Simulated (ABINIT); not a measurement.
The system is Li2Se.

```
Se Li
1.0
     0.00000    3.00250    3.00250
     3.00250    0.00000    3.00250
     3.00250    3.00250    0.00000
Se Li
1 2
Direct
  0.00000 0.00000 0.00000
  0.75000 0.75000 0.75000
  0.25000 0.25000 0.25000
```

```yaml
Program: ABINIT 10.8.3 (patched build)
Task: single point
Functional: PBE
Potentials_or_basis: JTH PAW PBE v2.0
Cutoff: 408 eV
k_mesh: 8 × 8 × 8
Occupations: fermi-dirac, width 0.05 eV
Spin: no spin polarisation
```

On this cell: pressure 0.1 GPa; largest force zero by symmetry; band gap on the k mesh 2.97 eV, indirect (least direct gap 3.38 eV).

The same run follows on a disturbed copy (atoms moved at random, drawn with an rms of 0.05 Å):

```xyz
3
Lattice="0.0000 3.0025 3.0025 3.0025 0.0000 3.0025 3.0025 3.0025 0.0000" Properties=species:S:1:pos:R:3 pbc="T T T"
Se   -0.0164    0.0039   -0.0349
Li    4.5119    4.5046    4.5244
Li    1.5125    1.5426    1.4858
```

Problem. What does the disturbed cell give?

Solution. The energy moves by +2.0 meV/atom; pressure 0.1 GPa; largest force 0.153 eV/Å; band gap on the k mesh 2.93 eV, indirect (least direct gap 3.34 eV).

Forces in eV/Å, atoms in the order of the input:
```
Se   0.081  0.060  0.115
Li  -0.037  0.024 -0.114
Li  -0.043 -0.084 -0.001
```

Stress tensor (GPa, compression positive):
```
 0.11  0.14 -0.10
 0.14  0.13  0.01
-0.10  0.01  0.11
```

A k mesh can miss the band edges.

Cost: of two timed runs behind this (PBE single point; inputs of 3 atoms), the shorter needed 12 s of wall time and the longer 79 s, on one thread of Arm Neoverse V1. Launch command: `abinit run.abi > log 2>&1`. The hosts were shared with other jobs, which can slow a run.
